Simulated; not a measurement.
# Hafnium, hcp under LDA: how the Gaussian smearing moves the result

How small must the Gaussian smearing width be for energy and pressure to settle? The geometry was relaxed under LDA beforehand and stays fixed; 7 values are run, from 0.01 to 1.0 eV. Wanted are the values from which on the energy stays within 10 and 1 meV/atom, and the pressure within 0.5 GPa, of the narrowest run. Within the series other settings stay, but some runs also write fields, which adds to their time. Spin polarisation is left out.

Method: DFT LDA, plane waves with PAW, scalar-relativistic.

### 1 The structure to begin with

The structure is hexagonal, space group P6_3/mmc (No. 194). Conventional cell: a = 3.118 Å, b = 3.118 Å, c = 4.948 Å, α = 90.00°, β = 90.00°, γ = 120.00°. Hf (site symmetry -6m2) has 12 Hf at 3.06 to 3.12 Å as nearest neighbours.

Coordinates:

```
CELL_PARAMETERS angstrom
3.11840 0.00000 0.00000
-1.55920 2.70061 0.00000
0.00000 0.00000 4.94755
ATOMIC_POSITIONS crystal
Hf 0.33333 0.66667 0.25000
Hf 0.66667 0.33333 0.75000
```

### 2 Width 0.01 eV

The run at 0.01 eV.

File input.yaml:

```yaml
crystal:
  lattice:
    - [3.1183974891, 0.0, 0.0]
    - [-1.5591987445, 2.7006114446, 0.0]
    - [0.0, 0.0, 4.9475473504]
  atoms:
    - { symbol: Hf, position: [0.3333333333, 0.6666666667, 0.25] }
    - { symbol: Hf, position: [0.6666666667, 0.3333333333, 0.75] }
hamiltonian:
  xc: lda
  pseudopotentials:
    kind: paw
    paw:
      Hf: "pseudopotentials/Hf.paw"
basis:
  ecutwfc: 420
  fft_grid_basis: typed
kpoints:
  mp_grid: { grid: [12, 12, 7], shift: [0, 0, 0] }
magnetization:
  spin_polarized: false
scf:
  occupations: { method: gaussian, width: 0.01 }
  lower_state_search: "off"
output:
  stress: true
```

The run is started by

```console
> dft run input.yaml --threads 2 --pin off --max-ram 5120MiB --backend cpu --events-out ev --progress --plain --runs-dir out
```

### 3 Width 0.03 eV

The run at 0.03 eV.

input.yaml, as its differences from that of step 2:

```diff
@@ -22,3 +22,3 @@
 scf:
-  occupations: { method: gaussian, width: 0.01 }
+  occupations: { method: gaussian, width: 0.03 }
   lower_state_search: "off"
```

### 4 Width 0.1 eV

The run at 0.1 eV.

input.yaml, as its differences from that of step 3:

```diff
@@ -22,3 +22,3 @@
 scf:
-  occupations: { method: gaussian, width: 0.03 }
+  occupations: { method: gaussian, width: 0.1 }
   lower_state_search: "off"
```

### 5 Width 0.2 eV

The run at 0.2 eV.

input.yaml, as its differences from that of step 4:

```diff
@@ -22,3 +22,3 @@
 scf:
-  occupations: { method: gaussian, width: 0.1 }
+  occupations: { method: gaussian, width: 0.2 }
   lower_state_search: "off"
```

### 6 Width 0.3 eV

The run at 0.3 eV.

input.yaml, as its differences from that of step 5:

```diff
@@ -22,3 +22,3 @@
 scf:
-  occupations: { method: gaussian, width: 0.2 }
+  occupations: { method: gaussian, width: 0.3 }
   lower_state_search: "off"
```

### 7 Width 0.6 eV

The run at 0.6 eV.

input.yaml, as its differences from that of step 6:

```diff
@@ -22,3 +22,3 @@
 scf:
-  occupations: { method: gaussian, width: 0.3 }
+  occupations: { method: gaussian, width: 0.6 }
   lower_state_search: "off"
@@ -26 +26,5 @@
   stress: true
+  write_density: true
+  write_potential: true
+  elf: true
+  volumetric_format: npy
```

### 8 Width 1.0 eV

The run at 1.0 eV.

input.yaml, as its differences from that of step 7:

```diff
@@ -22,3 +22,3 @@
 scf:
-  occupations: { method: gaussian, width: 0.6 }
+  occupations: { method: gaussian, width: 1.0 }
   lower_state_search: "off"
```

(Steps that only read results are left out.)

Before running it: what results should come out?

As calculated:

| quantity | value |
| --- | --- |
| E(σ → 0) stays within 10 meV/atom of 0.01 eV | up to 0.6 eV |
| E(σ → 0) stays within 1 meV/atom | up to 0.3 eV |
| pressure stays within 0.5 GPa | up to 0.6 eV |
| pressure at 0.01 eV | 0.16 GPa |
| energy of a separate run on a finer mesh (19×19×11) | -1.3 meV/atom from 0.01 eV |

The far end, 1.0 eV, lies +26.4 meV/atom and +1.9 GPa from the yardstick. The free energy F moves by -253.4 meV/atom over the range, and the estimate for σ → 0 by +26.4. With this scheme F falls about as the square of the width. The mesh (12×12×7) is fixed, so the narrowest widths carry a k-point error of their own. The yardstick itself is unsettled by 1.3 meV/atom against the finer mesh, so the thresholds above hold only within this series, and wider smearing, which averages over more states, can land nearer the fine-mesh value than the narrowest does. The cell taken over is 7 % smaller than the measured one (22.38 Å³/atom, COD).

**Sources of the measured values.**

The Raman-active E2g phonon at Γ lies at 85 cm⁻¹ at room temperature and atmospheric pressure, measured on a plate cut from a single crystal of 99.8% purity [1]. The source finds it close to the TO mode energy from neutron scattering [1].

For metallic hafnium, XPS with Al Kα radiation places the 4f7/2 level at 14.35 ± 0.05 eV, referenced to Ag 3d5/2 at 368.27 eV; the same paper quotes an earlier 14.31 eV [4]. A Hf(0001) substrate beneath a HfTe₅ film, measured with synchrotron light, gives 14.29 eV for 4f7/2 and 15.96 eV for 4f5/2 [3], a splitting of 1.67 eV. A calculation without spin-orbit coupling yields a single 4f level, to be compared with the weighted mean of this doublet, about 0.7 eV deeper than 4f7/2.

The superconducting transition temperature at atmospheric pressure is 0.128 K, quoted from earlier work [1]. In evaporated films on silicon, resistance appears on heating at 87 mK (60 nm) and 140 mK (97 nm) for a 99.95% source, and at 111 mK (100 nm) for a 99.9% source [2]. A 100 nm film on sapphire from the latter source gives 125 mK, and a 115 nm film on silicon has a critical temperature of 166.5 mK [2].

Two earlier X-ray diffraction experiments put the onset of the α to ω transition on compression at 45.8 GPa and, at room temperature, above 50.6 GPa [1]. Nonhydrostatic stress has been proposed as affecting the lower value [1]. Both show wide hysteresis [1], so neither onset is an equilibrium pressure.

The room-temperature resistivities, 6.7 × 10⁻⁷ Ω m for the 60 nm film and 6.9 × 10⁻⁷ Ω m for the 115 nm film [2], are doubtful as values for hafnium itself, being about twice the usual bulk figure. The normal-state resistivity of the thicker film at 20 mK is still about half its room-temperature value [2], a sign of strong defect or impurity scattering.

Sources

[1] "Phonon mode softening and elastic properties of hafnium under pressure" (2018, arXiv:1802.07531)
[2] "Investigation of Hafnium Thin Films for Design of TES Microcalorimeters" (2023, doi:10.3390/ma17010222)
[3] "Spontaneous Formation of a Superconductor-Topological Insulator-Normal Metal Layered Heterostructure" (2020, arXiv:2004.02742)
[4] "Hafnium silicide formation on Si(001)" (2002, arXiv:cond-mat/0202360)

Time and hardware: 8 timed runs behind this (inputs of 2 atoms) needed 1.7 to 7.9 s of wall time each (median 1.7 s), on 2 threads of Arm Neoverse V2. The hosts were shared, and the program was a development build.
